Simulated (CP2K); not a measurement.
Runs of CP2K 2026.2 on SiO2. The structure is trigonal, space group P3_221 (No. 154). Conventional cell: a = 4.917 Å, b = 4.917 Å, c = 5.432 Å, α = 90.00°, β = 90.00°, γ = 120.00°. Si (site symmetry 2) is surrounded by 4 O at 1.61 to 1.62 Å. O (site symmetry 1) has 2 Si at 1.61 to 1.62 Å as nearest neighbours. The cell comes from a database or a generator and needn't be the stable form of this composition.

```tsv
level	cutoff of the non-local correlation (Ry)	gap on the mesh (eV)	pressure (GPa)	largest force (eV/Å)
optB88-vdW	300	6.56	(b)	(a)
vdW-DF-cx	300	6.54	4.2	0.42
PBEsol	-	6.41	4.7	(c)
SCAN	-	7.04	0.7	0.31
BLYP	-	6.63	6.6	0.26
LDA	-	6.31	4.0	0.43
```

Alike in all rows: task single point; potentials or basis POTENTIAL_UZH Si GTH-PBE-q4, O GTH-PBE-q6; DZVP-MOLOPT-PBE-GTH basis; no spin polarisation; cell as given; k mesh 5 × 5 × 4; smearing fermi-dirac 0.05 eV.

Task: Fill in the values left out.

Result: (a) 0.37; (b) 3.7; (c) 0.41.

Caveats: the potentials were made for another functional, which shifts forces and pressure; an odd mesh through Γ misses points on the zone boundary, where band edges often lie; the basis of atomic orbitals isn't converged, which shifts pressures, moduli and gaps.

Runs at the PBE level aren't shown here.

Wall times with 9 atoms in the input: LDA single point, 1.7 min; PBEsol single point, 1.9 min; vdW-DF-cx single point, 2 min; optB88-vdW single point, 2.1 min; BLYP single point, 2.2 min; SCAN single point, 4.8 min. They ran on one thread of Intel Xeon 6975P-C (Granite Rapids). The times give a sense of scale, and aren't a controlled comparison. The hosts were shared with other jobs.
